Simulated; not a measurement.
A plane-wave DFT run (scalar-relativistic PAW potentials unless the input names others): input and command.

```yaml
crystal:
  lattice:
    - [1.5589221546, 0.9000441256, 10.2179198299]
    - [-1.5589221546, 0.9000441256, 10.2179198299]
    - [0.0, -1.8000882511, 10.2179198299]
  atoms:
    - { symbol: Ta, position: [0.3734453598, 0.3734453598, 0.3734453598] }
    - { symbol: Ta, position: [0.6244783478, 0.6244783478, 0.6244783478] }
    - { symbol: Ta, position: [0.2097815951, 0.2097815951, 0.2097815951] }
    - { symbol: Ta, position: [0.7944313617, 0.7944313617, 0.7944313617] }
    - { symbol: C, position: [0.5023607325, 0.5023607325, 0.5023607325] }
    - { symbol: C, position: [0.9957504885, 0.9957504885, 0.9957504885] }
    - { symbol: C, position: [0.0847521246, 0.0847521246, 0.0847521246] }
basis:
  ecutwfc: 500
kpoints:
  mp_grid: { grid: [1, 1, 1] }
hamiltonian:
  xc: r2scan
scf:
  occupations: { method: gaussian, width: 0.1 }
  max_iter: 50
output:
  forces: true
  eigenvalues: true
  stress: true
```

```bash
dft run input.yaml --threads 1 --pin off --max-ram 3072MiB --backend cpu --events-out ev --progress --plain --runs-dir out
```

Abridged log:
```
Basis set: ecut = 500 eV, 2191 PW (Γ), FFT grids on a1−a3, a2−a3, a3, exchange–correlation on 96×96×320 points (64 copies of the dense FFT grid, shifted against one another)
Bands: 39, of which v1, the nominal top of the filled ones, is band 32 counted from 1 (31 counted from 0)
Symmetry: 6 space group operations
k-points: 1
SCF iter   1: F=—  HF=-40526.130813 eV  |F-HF|=—  |Δ(HF+E_count)|=         —  Δρ=8.59e-2  dr2=1.32e1  dr2_τ=6.13e-1  ethr=1.77e-3  ⟨swp⟩=6.0  Hψ=158  notcnv=0
SCF iter   2: F=—  HF=-40526.567589 eV  |F-HF|=—  |Δ(HF+E_count)|=   4.37e-1  Δρ=6.30e-2  dr2=1.23e1  dr2_τ=4.48e-1  ethr=1.77e-3  ⟨swp⟩=4.0  Hψ=79  notcnv=0  defer=2
SCF iter   3: F=—  HF=-40526.781607 eV  |F-HF|=—  |Δ(HF+E_count)|=   2.14e-1  Δρ=4.43e-2  dr2=1.14e1  dr2_τ=2.69e-1  ethr=1.77e-3  ⟨swp⟩=4.0  Hψ=107  notcnv=0
automatic band count: iteration 3 solves 38 bands in place of 39: the levels show a gap, and the empty bands left out lie too high to hold charge; the band table lists the bands solved (type scf.n_extra_bands for more)
SCF iter   4: F=—  HF=-40526.534329 eV  |F-HF|=—  |Δ(HF+E_count)|=   2.47e-1  Δρ=1.43e-2  dr2=2.44e-1  dr2_τ=3.04e-2  ethr=1.77e-3  ⟨swp⟩=3.0  Hψ=59  notcnv=0
SCF iter   5: F=—  HF=-40526.552163 eV  |F-HF|=—  |Δ(HF+E_count)|=   1.78e-2  Δρ=5.67e-3  dr2=1.48e-1  dr2_τ=7.40e-3  ethr=3.81e-4  ⟨swp⟩=2.0  Hψ=58  notcnv=0
SCF iter   6: F=—  HF=-40526.549170 eV  |F-HF|=—  |Δ(HF+E_count)|=   2.99e-3  Δρ=2.84e-3  dr2=5.52e-3  dr2_τ=7.28e-4  ethr=2.32e-4  ⟨swp⟩=2.0  Hψ=41  notcnv=0
SCF iter   7: F=—  HF=-40526.550564 eV  |F-HF|=—  |Δ(HF+E_count)|=   1.39e-3  Δρ=1.24e-3  dr2=2.75e-3  dr2_τ=8.42e-5  ethr=8.63e-6  ⟨swp⟩=2.0  Hψ=51  notcnv=0
SCF iter   8: F=—  HF=-40526.550817 eV  |F-HF|=—  |Δ(HF+E_count)|=   2.53e-4  Δρ=3.82e-4  dr2=4.72e-4  dr2_τ=1.80e-5  ethr=4.30e-6  ⟨swp⟩=2.0  Hψ=39  notcnv=0
SCF iter   9: F=—  HF=-40526.550815 eV  |F-HF|=—  |Δ(HF+E_count)|=   1.97e-6  Δρ=1.60e-4  dr2=1.30e-4  dr2_τ=1.03e-6  ethr=7.37e-7  ⟨swp⟩=2.0  Hψ=39  notcnv=0
SCF iter  10: F=—  HF=-40526.550821 eV  |F-HF|=—  |Δ(HF+E_count)|=   5.95e-6  Δρ=4.58e-5  dr2=2.46e-6  dr2_τ=2.83e-7  ethr=2.03e-7  ⟨swp⟩=1.0  Hψ=38  notcnv=0
SCF iter  11: F=—  HF=-40526.550848 eV  |F-HF|=—  |Δ(HF+E_count)|=   2.71e-5  Δρ=1.87e-5  dr2=1.73e-6  dr2_τ=2.97e-8  ethr=3.84e-9  ⟨swp⟩=2.0  Hψ=54  notcnv=0
SCF iter  12: F=-40526.550848 eV  HF=-40526.550848 eV  |F-HF|=6.00e-8  |Δ(HF+E_count)|=   3.28e-8  Δρ=4.41e-6  dr2=7.22e-8  dr2_τ=4.77e-9  ethr=1.56e-10  ⟨swp⟩=5.0  Hψ=178  notcnv=0
SCF 1 converged in 12 iterations: F = -40526.550848 eV  dr2 = 7.22e-8
SCF converged after 12 iterations
Free energy (F): -40526.550848 eV
Harris-Foulkes:  -40526.550848 eV  (|F-HF|=6.00e-8)
Internal energy: -40526.550803 eV  (E = F + TS)
E sigma→0 (E₀):  -40526.550825 eV
Entropy (-TS):   -0.000044 eV (-0.006 meV/atom)
Fermi energy:    19.599739 eV
--- Forces (eV/Å), atoms counted from 1 ---
  atom   1  Ta     0.00000000     0.00000000     6.12613916
  atom   2  Ta     0.00000000     0.00000000     9.43824536
  atom   3  Ta     0.00000000     0.00000000   -12.93316973
  atom   4  Ta     0.00000000     0.00000000    -3.01352022
  atom   5  C      0.00000000     0.00000000     6.44050451
  atom   6  C      0.00000000     0.00000000    -5.02004696
  atom   7  C      0.00000000     0.00000000    -1.03806251
--- Stress (GPa, compression-positive) ---
       44.689484       0.000000       0.000000
        0.000000      44.689484       0.000000
        0.000000       0.000000     -29.443703
  P = ⅓ Tr σ = 19.9784 GPa (199.784 kbar)
```

**Question.** What should be changed?

**Answer.** The fault is one k-point for a small cell (kpoints.mp_grid.grid: [12, 12, 12] → [1, 1, 1], the first being the value of the sound run). Setting it back cures it. The run converged all the same, with an energy at zero smearing 1.5 eV/atom above the reference's, pressure 19.98 GPa, largest force 12.933 eV/Å, gap on the mesh 0.58 eV, so convergence alone doesn't show that an input is right. A reference run on usual settings, whose relaxation ended at this geometry, converged, and the end of its own relaxation has pressure 0.01 GPa, largest force 0.007 eV/Å, no gap on the mesh.

The run took 4.5 s on 1 thread of AMD EPYC 7R43 64-Core Processor (Zen 3), on a shared host, peak memory 0.52 GiB.